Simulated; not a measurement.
## Y: equation of state with r2SCAN

Y:

```
Y
1.0
     3.64740    0.00000    0.00000
    -1.82370    3.15874    0.00000
     0.00000    0.00000    5.73060
Y
2
Direct
  0.66667 0.33333 0.75000
  0.33333 0.66667 0.25000
```

```
Program             : unnamed code
Task                : equation of state
Functional          : r2SCAN
Potentials or basis : all-electron LAPW, scalar-relativistic
Basis error allowed : 0.001 eV/atom
k mesh              : 8 × 8 × 5
Occupations         : fermi-dirac, width 0.05 eV
Spin                : no spin polarisation
```

| Quantity | Value |
| --- | --- |
| Equilibrium volume | 33.58 Å³/atom |
| Bulk modulus at fixed shape and positions | 40 GPa |
| Pressure derivative of the bulk modulus | 2.9 |

Energy against volume, from the lowest point:
| volume (Å³/atom) | energy (meV/atom) |
| --- | --- |
| 31.031 | 26.82 |
| 31.691 | 14.33 |
| 32.351 | 5.89 |
| 33.012 | 1.21 |
| 33.672 | 0.00 |
| 34.332 | 1.99 |
| 34.992 | 6.97 |

All runs of the series together: 45 s on 1 thread of Arm Neoverse V2, on a shared host.

Caveat: the cell was scaled at fixed shape and fractional positions, which overstates the stiffness of a crystal with free parameters, most of all of layers and chains.
